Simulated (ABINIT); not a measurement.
# GaAs (F-43m) in ABINIT: further runs

One crystal, GaAs, is run at these levels: HLE16, RPBE; tasks: band structure, equation of state.

Everything below comes from runs of ABINIT 10.8.3 (patched build). Logs are shortened: lines on timing, memory, paths and dates and some standing lists are left out, and cuts for length are marked. The log counts tension as positive stress, the text compression.

## Step 1: The structure

It takes space group F-43m (No. 216, cubic). Conventional cell: a = 5.654 Å, b = 5.654 Å, c = 5.654 Å, α = 90.00°, β = 90.00°, γ = 90.00°. Around As (site symmetry -43m) lie 4 Ga at 2.45 Å. Around Ga (site symmetry -43m) lie 4 As at 2.45 Å.

## Step 2: Band structure, HLE16

File run.abi:

```
# Datasets: ground state, then fixed potential
ndtset 2

# Pseudopotentials
pp_dirpath "./"
pseudos "As.GGA_PBE-JTH_sp.xml, Ga.GGA_PBE-JTH.xml"

# Structure
acell 3*1.0 Angstrom
rprim
     0.0000000000     2.8268500000     2.8268500000
     2.8268500000     0.0000000000     2.8268500000
     2.8268500000     2.8268500000     0.0000000000
ntypat 2
znucl 33 31
natom 2
typat 1 2
xred
     0.7500000000     0.7500000000     0.7500000000
     0.0000000000     0.0000000000     0.0000000000

# Plane-wave basis
ecut 17.0
pawecutdg 34.0

# Exchange and correlation
ixc -545

# Bands and occupations
occopt 3
tsmear 0.05 eV

# SCF cycle
nstep 100

# Output
iomode 3
prtwf 0
prteig 0
prtebands 0
enunit 1
prtden1 1
prtvha1 1
prtvclmb1 1
prtpot1 1

# Dataset 1
kptopt1 1
ngkpt1 8 8 8
nshiftk1 1
shiftk1 0.0 0.0 0.0
nband1 13
tolvrs1 1.0e-9

# Dataset 2: bands along G-X-W-K-G-L-U-W-L-K
iscf2 -2
getden2 1
nband2 17
nbdbuf2 2
tolwfr2 1.0e-12
kptopt2 -9
ndivsm2 6
prteig2 1
prtvol2 -3
kptbounds2
     0.0000000000     0.0000000000     0.0000000000
     0.5000000000     0.0000000000     0.5000000000
     0.5000000000     0.2500000000     0.7500000000
     0.3750000000     0.3750000000     0.7500000000
     0.0000000000     0.0000000000     0.0000000000
     0.5000000000     0.5000000000     0.5000000000
     0.6250000000     0.2500000000     0.6250000000
     0.5000000000     0.2500000000     0.7500000000
     0.5000000000     0.5000000000     0.5000000000
     0.3750000000     0.3750000000     0.7500000000
```

Potentials or basis: JTH PAW PBE v2.0 sp.

Launch:

```bash
> abinit run.abi > log 2>&1
```

run.abo:

```text
.Version 10.8.3 of ABINIT
 DATASET    1 : space group F-4 3 m (#216); Bravais cF (face-center cubic)
================================================================================
 Values of the parameters that define the memory need for DATASET  1.
     intxc =       0    ionmov =       0      iscf =       7    lmnmax =      18
     lnmax =       6     mgfft =      30  mpssoang =       3    mqgrid =    3001
     natom =       2  nloc_mem =       2    nspden =       1   nspinor =       1
    nsppol =       1      nsym =      24    n1xccc =       1    ntypat =       2
    occopt =       3   xclevel =       2
       mpw =        1036          nfft =       27000          nkpt =          29
 PAW method is used; the additional fine FFT grid is defined by:
   mgfftf=        40    nfftf =     64000
================================================================================
================================================================================

 DATASET    2 : space group F-4 3 m (#216); Bravais cF (face-center cubic)
================================================================================
 Values of the parameters that define the memory need for DATASET  2.
     intxc =       0    ionmov =       0      iscf =      -2    lmnmax =      18
     lnmax =       6     mgfft =      30  mpssoang =       3    mqgrid =    3001
     natom =       2  nloc_mem =       2    nspden =       1   nspinor =       1
    nsppol =       1      nsym =      24    n1xccc =       1    ntypat =       2
    occopt =       3   xclevel =       2
       mpw =        1036          nfft =       27000          nkpt =         103
 PAW method is used; the additional fine FFT grid is defined by:
   mgfftf=        40    nfftf =     64000
================================================================================
================================================================================

--------------------------------------------------------------------------------
------------- Echo of variables that govern the present computation ------------
--------------------------------------------------------------------------------
 -outvars: echo values of preprocessed input variables --------
            acell      1.8897261259E+00  1.8897261259E+00  1.8897261259E+00 Bohr
              amu      7.49215900E+01  6.97230000E+01
             ecut      1.70000000E+01 Hartree
           enunit           1
           getden1          0
           getden2          1
             iscf1          7
             iscf2         -2
              ixc        -545
           jdtset        1    2
           kptopt1          1
           kptopt2         -9
         kptrlatt        8    0    0      0    8    0      0    0    8
          kptrlen1     6.04375174E+01
          kptrlen2     3.00000000E+01
            natom           2
            nband1         13
            nband2         17
           nbdbuf1          0
           nbdbuf2          2
           ndtset           2
           ndivsm1          0
           ndivsm2          6
            ngfft          30      30      30
          ngfftdg          40      40      40
             nkpt1         29
             nkpt2        103
            nstep         100
             nsym          24
           ntypat           2
           occopt           3
        pawecutdg      3.40000000E+01 Hartree
         pawxcdev           0
        prtebands           0
           prteig1          0
           prteig2          1
           prtpot1          1
           prtpot2          0
         prtvclmb1          1
         prtvclmb2          0
           prtvha1          1
           prtvha2          0
           prtvol1          0
           prtvol2         -3
            prtwf           0
            rprim      0.0000000000E+00  2.8268500000E+00  2.8268500000E+00
                       2.8268500000E+00  0.0000000000E+00  2.8268500000E+00
                       2.8268500000E+00  2.8268500000E+00  0.0000000000E+00
           shiftk1     0.00000000E+00  0.00000000E+00  0.00000000E+00
           shiftk2     5.00000000E-01  5.00000000E-01  5.00000000E-01
          spgroup         216
[... 240 lines left out ...]

 getcut: wavevector=  0.0000  0.0000  0.0000  ngfft=  30  30  30
         ecut(hartree)=     17.000   => boxcut(ratio)=   2.14189

 Fine grid specifications (used for densities):

 getcut: wavevector=  0.0000  0.0000  0.0000  ngfft=  40  40  40
         ecut(hartree)=     34.000   => boxcut(ratio)=   2.01715
--------------------------------------------------------------------------------

================================================================================
 Non-SCF case, kpt    1 (  0.00000  0.00000  0.00000), residuals and eigenvalues=
  7.27E-13  4.71E-13  7.95E-13  3.68E-13  5.31E-13  4.07E-13  7.32E-13  3.71E-13
  6.16E-13  7.73E-13  4.04E-13  7.61E-13  7.69E-13  6.68E-13  6.48E-13  8.02E-13
  7.72E-13
 -7.3479E-01 -7.3479E-01 -7.3479E-01 -7.3372E-01 -7.3372E-01 -4.8678E-01
 -3.0174E-02 -3.0174E-02 -3.0174E-02 -2.1967E-03  1.3806E-01  1.3806E-01
  1.3806E-01  3.3573E-01  3.7699E-01  3.7699E-01  4.6566E-01
 Non-SCF case, kpt    2 (  0.02941  0.00000  0.02941), residuals and eigenvalues=
  1.93E-13  4.53E-13  4.44E-13  5.02E-13  7.19E-13  7.63E-13  4.32E-13  6.94E-13
  7.34E-13  5.76E-13  2.54E-13  2.04E-13  1.90E-13  3.57E-13  4.79E-13  3.99E-13
  2.14E-05
[... 696 lines left out ...]
 Non-SCF case, kpt  102 (  0.38750  0.38750  0.72500), residuals and eigenvalues=
  4.63E-13  6.50E-13  7.43E-13  5.10E-13  9.35E-13  3.55E-13  4.98E-13  3.82E-13
  7.20E-13  4.77E-13  4.08E-13  4.57E-13  4.40E-13  7.51E-13  2.57E-13  4.51E-10
  1.45E-05
 -7.3552E-01 -7.3430E-01 -7.3423E-01 -7.3383E-01 -7.3361E-01 -4.1548E-01
 -2.5240E-01 -1.4718E-01 -9.6714E-02  8.4840E-02  1.8336E-01  2.7770E-01
  2.8126E-01  3.2693E-01  3.9717E-01  5.3409E-01  5.8759E-01
 Non-SCF case, kpt  103 (  0.37500  0.37500  0.75000), residuals and eigenvalues=
  4.98E-13  7.53E-13  4.86E-13  9.93E-13  9.09E-13  5.07E-13  3.77E-13  2.17E-13
  2.40E-13  2.67E-13  2.19E-13  3.00E-13  5.33E-13  3.10E-13  9.35E-13  8.50E-10
  5.85E-06
 -7.3555E-01 -7.3428E-01 -7.3420E-01 -7.3385E-01 -7.3359E-01 -4.1409E-01
 -2.5413E-01 -1.4609E-01 -9.9635E-02  8.2805E-02  1.7008E-01  2.8925E-01
  2.9299E-01  3.2956E-01  4.0447E-01  5.3123E-01  6.0885E-01

--- !ResultsGS
iteration_state: {dtset: 2, }
comment   : Summary of ground state results
lattice_vectors:
- [  0.0000000,   5.3419723,   5.3419723, ]
- [  5.3419723,   0.0000000,   5.3419723, ]
- [  5.3419723,   5.3419723,   0.0000000, ]
lattice_lengths: [   7.55469,    7.55469,    7.55469, ]
lattice_angles: [ 60.000,  60.000,  60.000, ] # degrees, (23, 13, 12)
lattice_volume:   3.0488418E+02
convergence: {deltae:  0.000E+00, res2:  0.000E+00, residm:  9.995E-13, diffor:  0.000E+00, }
etotal    :  -9.02746778E+01
entropy   :   0.00000000E+00
fermie    :  -1.50303748E-02
cartesian_stress_tensor: null
pressure_GPa: null
xred      :
- [  7.5000E-01,   7.5000E-01,   7.5000E-01, As]
- [  0.0000E+00,   0.0000E+00,   0.0000E+00, Ga]
cartesian_forces: null
force_length_stats: {min: null, max: null, mean: null, }
...

 Integrated electronic density in atomic spheres:
 ------------------------------------------------
 Atom  Sphere_radius  Integrated_density
    1        2.10392          3.02910876
    2        2.10359         11.13707452

================================================================================

 ----iterations are completed or convergence reached----

 Mean square residual over all n,k,spin=   53.496E-14; max=  99.947E-14
 reduced coordinates (array xred) for    2 atoms
       0.750000000000      0.750000000000      0.750000000000
       0.000000000000      0.000000000000      0.000000000000

 cartesian coordinates (angstrom) at end:
    1      4.24027500000000     4.24027500000000     4.24027500000000
    2      0.00000000000000     0.00000000000000     0.00000000000000
 length scales=  1.889726125908  1.889726125908  1.889726125908 bohr
              =  1.000000000000  1.000000000000  1.000000000000 angstroms
 Eigenvalues (   eV  ) for nkpt= 103  k points:
 kpt#   1, nband= 17, wtk=  1.00000, kpt=  0.0000  0.0000  0.0000 (reduced coord)
 -19.99474  -19.99474  -19.99474  -19.96546  -19.96546  -13.24587   -0.82107   -0.82107
  -0.82107   -0.05978    3.75668    3.75668    3.75668    9.13561   10.25849   10.25849
  12.67113
 kpt#   2, nband= 17, wtk=  1.00000, kpt=  0.0294  0.0000  0.0294 (reduced coord)
 -19.99499  -19.99467  -19.99467  -19.96556  -19.96544  -13.23438   -1.08480   -0.85496
  -0.85496    0.20028    3.72659    3.80849    3.80849    9.19953   10.10206   10.27342
  12.70136
 kpt#   3, nband= 17, wtk=  1.00000, kpt=  0.0588  0.0000  0.0588 (reduced coord)
 -19.99574  -19.99426  -19.99426  -19.96573  -19.96530  -13.20002   -1.54647   -0.95167
  -0.95167    0.64851    3.64233    3.95887    3.95887    9.38170    9.72874   10.31819
  12.78602
 kpt#   4, nband= 17, wtk=  1.00000, kpt=  0.0882  0.0000  0.0882 (reduced coord)
 -19.99689  -19.99351  -19.99351  -19.96597  -19.96514  -13.14307   -2.03917   -1.09862
  -1.09862    1.10987    3.52001    4.19496    4.19496    9.24575    9.69827   10.39279
  12.92971
 kpt#   5, nband= 17, wtk=  1.00000, kpt=  0.1176  0.0000  0.1176 (reduced coord)
[... 381 lines left out ...]
  -2.42149    2.40420    5.27503    6.71820    7.16218    9.32128   10.80759   13.90790
  14.55483
 kpt# 101, nband= 17, wtk=  1.00000, kpt=  0.4000  0.4000  0.7000 (reduced coord)
 -20.01338  -19.98227  -19.98026  -19.96783  -19.96287  -11.36889   -6.81107   -3.95564
  -2.53390    2.36578    5.25109    7.15807    7.27965    9.06494   10.75316   14.37573
  15.16441
 kpt# 102, nband= 17, wtk=  1.00000, kpt=  0.3875  0.3875  0.7250 (reduced coord)
 -20.01445  -19.98138  -19.97933  -19.96847  -19.96249  -11.30578   -6.86817   -4.00500
  -2.63172    2.30861    4.98949    7.55672    7.65347    8.89613   10.80765   14.53323
  15.98914
 kpt# 103, nband= 17, wtk=  1.00000, kpt=  0.3750  0.3750  0.7500 (reduced coord)
 -20.01539  -19.98066  -19.97868  -19.96911  -19.96212  -11.26793   -6.91528   -3.97531
  -2.71121    2.25323    4.62818    7.87086    7.97274    8.96790   11.00607   14.45562
  16.56772

== END DATASET(S) ==============================================================
================================================================================

 -outvars: echo values of variables after computation  --------
            acell      1.8897261259E+00  1.8897261259E+00  1.8897261259E+00 Bohr
           etotal1    -9.0274677799E+01
            fcart1    -3.3429298660E-29  3.5004469000E-29 -3.3429298660E-29
                       3.3429298660E-29 -3.5004469000E-29  3.3429298660E-29
            rprim      0.0000000000E+00  2.8268500000E+00  2.8268500000E+00
                       2.8268500000E+00  0.0000000000E+00  2.8268500000E+00
                       2.8268500000E+00  2.8268500000E+00  0.0000000000E+00
           strten1     3.0519328343E-04  3.0519328343E-04  3.0519328343E-04
                       0.0000000000E+00  0.0000000000E+00  0.0000000000E+00
           xangst      4.2402750000E+00  4.2402750000E+00  4.2402750000E+00
                       0.0000000000E+00  0.0000000000E+00  0.0000000000E+00
             xred      7.5000000000E-01  7.5000000000E-01  7.5000000000E-01
                       0.0000000000E+00  0.0000000000E+00  0.0000000000E+00
 Calculation completed.
```

It took 48 s on 1 thread of Arm Neoverse V2, shared host; peak memory 0.12 GiB.

Results:

* Free energy: -2456.4991 eV
* Pressure: -9.0 GPa
* Band gap on the k mesh: 0.76 eV, direct
* Band gap along the path: 0.76 eV, direct
* Valence electrons inside the program's atomic spheres: As 3.03; Ga 11.14

Levels at the corners of the path, in eV from the valence-band top:
| point | band 7 | band 8 | band 9 | band 10 | band 11 | band 12 |
| --- | --- | --- | --- | --- | --- | --- |
| Γ | 0.00 | 0.00 | 0.00 | 0.76 | 4.58 | 4.58 |
| X | -6.26 | -2.25 | -2.25 | 2.69 | 2.88 | 10.59 |
| W | -6.10 | -2.91 | -2.69 | 4.92 | 5.87 | 6.26 |
| K | -6.09 | -3.15 | -1.89 | 3.07 | 5.45 | 8.69 |
| Γ | 0.00 | 0.00 | 0.00 | 0.76 | 4.58 | 4.58 |
| L | -5.97 | -0.96 | -0.96 | 1.71 | 5.57 | 5.57 |
| U | -6.09 | -3.15 | -1.89 | 3.07 | 5.45 | 8.69 |
| W | -6.10 | -2.91 | -2.69 | 4.92 | 5.87 | 6.26 |
| L | -5.97 | -0.96 | -0.96 | 1.71 | 5.57 | 5.57 |
| K | -6.09 | -3.15 | -1.89 | 3.07 | 5.45 | 8.69 |

Caveat: the potentials were made for a functional far from this one; the potentials were made for another functional, which shifts forces and pressure; this set keeps more shells in the core, which shifts pressures and gaps.

## Step 3: Band structure, HLE16

Changes to run.abi since step 2:

```diff
@@ -5,10 +5,10 @@
 pp_dirpath "./"
-pseudos "As.GGA_PBE-JTH_sp.xml, Ga.GGA_PBE-JTH.xml"
+pseudos "As.GGA_PBE-JTH.xml, Ga.GGA_PBE-JTH.xml"
 
 # Structure
-acell 3*1.0 Angstrom
+acell 3*1.0
 rprim
-     0.0000000000     2.8268500000     2.8268500000
-     2.8268500000     0.0000000000     2.8268500000
-     2.8268500000     2.8268500000     0.0000000000
+     0.0000000000     5.3419722954     5.3419722954
+     5.3419722954     0.0000000000     5.3419722954
+     5.3419722954     5.3419722954     0.0000000000
 ntypat 2
@@ -17,4 +17,4 @@
 typat 1 2
-xred
-     0.7500000000     0.7500000000     0.7500000000
+xcart
+     8.0129584431     8.0129584431     8.0129584431
      0.0000000000     0.0000000000     0.0000000000
@@ -30,3 +30,3 @@
 occopt 3
-tsmear 0.05 eV
+tsmear 0.00183747
 
@@ -42,5 +42,2 @@
 prtden1 1
-prtvha1 1
-prtvclmb1 1
-prtpot1 1
 
@@ -51,3 +48,3 @@
 shiftk1 0.0 0.0 0.0
-nband1 13
+nband1 18
 tolvrs1 1.0e-9
@@ -57,3 +54,3 @@
 getden2 1
-nband2 17
+nband2 22
 nbdbuf2 2
```

Potentials or basis: JTH PAW PBE v2.0.

Launch:

```bash
> abinit run.abi > log 2>&1
```

Run time: 83 s. Hardware: 1 thread of Arm Neoverse V2, shared host; peak memory 0.12 GiB.

The run converged. Its results:

- Free energy: -5514.2097 eV
- Pressure: -8.0 GPa
- Band gap on the k mesh: 0.84 eV, direct
- Band gap along the path: 0.84 eV, direct
- Valence electrons inside the program's atomic spheres: As 12.93; Ga 11.16

Levels at the corners of the path, in eV from the valence-band top:
```tsv
point	band 11	band 12	band 13	band 14	band 15	band 16	band 17	band 18
Γ	-12.40	0.00	0.00	0.00	0.84	4.30	4.30	4.30
X	-10.29	-6.37	-2.32	-2.32	2.50	2.69	10.48	10.48
W	-10.26	-6.21	-3.00	-2.77	4.84	5.70	6.10	7.11
K	-10.33	-6.20	-3.24	-1.95	2.90	5.31	8.48	8.63
Γ	-12.40	0.00	0.00	0.00	0.84	4.30	4.30	4.30
L	-10.93	-6.07	-0.99	-0.99	1.62	5.30	5.30	9.46
U	-10.33	-6.20	-3.24	-1.95	2.90	5.31	8.48	8.63
W	-10.26	-6.21	-3.00	-2.77	4.84	5.70	6.10	7.11
L	-10.93	-6.07	-0.99	-0.99	1.62	5.30	5.30	9.46
K	-10.33	-6.20	-3.24	-1.95	2.90	5.31	8.48	8.63
```

Caveat: the potentials were made for a functional far from this one; the potentials were made for another functional, which shifts forces and pressure.

## Step 4: Equation of state, RPBE

File run.abi:

```
ndtset 7
getwfk -1
scalecart1 3*0.9795861087
scalecart2 3*0.9864848297
scalecart3 3*0.9932883884
scalecart4 3*1.0000000000
scalecart5 3*1.0066227096
scalecart6 3*1.0131594038
scalecart7 3*1.0196128224

pp_dirpath "./"
pseudos "As.GGA_PBE-JTH_sp.xml, Ga.GGA_PBE-JTH.xml"

acell 3*1.0
rprim
     0.0000000000     5.3419722954     5.3419722954
     5.3419722954     0.0000000000     5.3419722954
     5.3419722954     5.3419722954     0.0000000000
ntypat 2
znucl 33 31
natom 2
typat 1 2
xred
     0.7500000000     0.7500000000     0.7500000000
     0.0000000000     0.0000000000     0.0000000000

ecut 17.0
pawecutdg 34.0

kptopt 1
ngkpt 8 8 8
nshiftk 1
shiftk 0.0 0.0 0.0

ixc 15

nband 13
occopt 3
tsmear 0.05 eV

nstep 100
tolvrs 1.0e-9

iomode 3
prtwf 1
prtden 0
prteig 0
prtebands 0
enunit 1
```

Potentials or basis: JTH PAW PBE v2.0 sp.

Launch:

```bash
> abinit run.abi > log 2>&1
```

Wall time 66 s (1 thread of Arm Neoverse V2, shared host); peak memory 0.14 GiB.

The run converged. Its results:

```yaml
Equilibrium_volume: "24.50 Å³/atom (rough: see the caveat)"
Bulk_modulus: 54 GPa (rough)
```

Energy against volume, from the lowest point:
```
volume (Å³/atom)  energy (meV/atom)
          21.234              95.81
          21.686              67.64
          22.138              44.95
          22.590              27.39
          23.041              14.42
          23.493               5.42
          23.945               0.00
```

Caveat: pressures at fixed basis lie under the slope of the energies; the minimum lies near or beyond the end of the volumes run; the PAW data sets were made with another functional, which shifts forces and pressure a little; this set keeps more shells in the core, which shifts pressures and gaps.

## Step 5: Summary

```tsv
task	level	potentials or basis	gap on the mesh (eV)	pressure (GPa)
band structure	HLE16	JTH PAW PBE v2.0 sp	0.76	-9.0
band structure	HLE16	JTH PAW PBE v2.0	0.84	-8.0
equation of state	RPBE	JTH PAW PBE v2.0 sp	-	-
```

Alike in all rows: no spin polarisation; cell as given; k mesh 8 × 8 × 8; cutoff (eV) 463; smearing fermi-dirac 0.05 eV.

Caveats: the potentials were made for a functional far from this one (some runs); the potentials were made for another functional, which shifts forces and pressure (some runs); this set keeps more shells in the core, which shifts pressures and gaps (some runs); pressures at fixed basis lie under the slope of the energies (some runs); the minimum lies near or beyond the end of the volumes run (some runs); the PAW data sets were made with another functional, which shifts forces and pressure a little (some runs).

Absolute energies hang on the potentials; compare differences alone.
